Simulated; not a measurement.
This script for a scan of the Hubbard U of BaTiO3, space group Pm-3m with the Python package of the program (0.2.0) holds a mistake.

`POSCAR`
```text
BaTiO3
1.0
   4.00600000    0.00000000    0.00000000
   0.00000000    4.00600000    0.00000000
   0.00000000    0.00000000    4.00600000
Ba Ti O
1 1 3
Direct
   0.50000000    0.50000000    0.50000000
   0.00000000    0.00000000    0.00000000
   0.50000000    0.00000000    0.00000000
   0.00000000    0.50000000    0.00000000
   0.00000000    0.00000000    0.50000000
```

`plus_u_batio3.py`:
```python
'''DFT+U scan for BaTiO3.'''

import dft
from ase.io import read
import numpy as np
import pandas as pd

FUNCTIONAL = 'PBE'
KGRID = (4.5, 4, 4)
FILLING = 'fixed'


def count_gap(report):
    # lowest empty less highest filled band, counting bands; zero where they overlap
    return max(report.get('gap_by_band_count_ev') or 0.0, 0.0)


def main() -> None:
    atoms = read('POSCAR', format='vasp')
    xtal = dft.Crystal.from_ase(atoms)

    job = (
        xtal.calculation()
        .functional(FUNCTIONAL)
        .basis(41 * dft.Ry)
        .kpoints(*KGRID)
        .occupations(FILLING)
        .band_table()
    )
    rows = []
    for u in [0.0, 2.0, 4.0, 6.0]:
        summary = job.hubbard('Ti', 'd', u_eff=u).run(threads=1).report
        shell = summary['hubbard']['n_scf']
        rows.append((u, count_gap(summary), sum(shell) / len(shell), summary['n_iterations']))
    print(pd.DataFrame(rows, columns=['U_eff eV', 'gap by band count eV', 'Ti d occupation (projector)', 'iterations']).round(4).to_string(index=False))


if __name__ == '__main__':
    main()
```

```console
$ python plus_u_batio3.py
Traceback (most recent call last):
  File "plus_u_batio3.py", line 39, in <module>
    main()
    ~~~~^^
  File "plus_u_batio3.py", line 23, in main
    xtal.calculation()
    ~~~~~~~~~~~~~~~~~~
    .functional(FUNCTIONAL)
    ~~~~~~~~~~~~~~~~~~~~~~~
    .basis(41 * dft.Ry)
    ~~~~~~~~~~~~~~~~~~~~~~
    .kpoints(*KGRID)
    ~~~~~~~~^^^^^^^^
  ...
dft.errors.InputError: .kpoints: mesh[0] is a whole number (an int, never a float), got 4.5
```
(Library frames cut from the traceback.)

Find the fault and give the corrected script.

The fault: a mesh division isn't a whole number. The change:

```diff
--- before
+++ after
@@ -8,3 +8,2 @@
 FUNCTIONAL = 'PBE'
-KGRID = (4.5, 4, 4)
 FILLING = 'fixed'
@@ -25,3 +24,3 @@
         .basis(41 * dft.Ry)
-        .kpoints(*KGRID)
+        .kpoints(6)
         .occupations(FILLING)
```

The mended script runs so:

```console
$ python plus_u_batio3.py
 U_eff eV  gap by band count eV  Ti d occupation (projector)  iterations
      0.0                1.8035                       2.3561           8
      2.0                2.0102                       2.2707           8
      4.0                2.2540                       2.1802           9
      6.0                2.5451                       2.0848           9
```

What to keep in mind:
- No spin polarisation was allowed.
- Semilocal gaps usually lie well under measured ones.
- The Fermi level of a run with fixed occupations marks the highest occupied state on its mesh, not mid-gap.
- This is a high-temperature or high-pressure form, not the ambient phase.
- The starting cell is as deposited in a crystallographic database; the results hold for this polymorph, which needn't be the stable one.
- Levels are Kohn-Sham eigenvalues on this mesh, without spin-orbit coupling.
- Shell occupations and the effect of U depend on the projectors; a run with no .spin step is spin-unpolarised, and each U may end in a state that isn't the lowest.
- Finished in 12 s on 1 thread of Arm Neoverse V2 (shared host), peak memory 0.53 GiB.
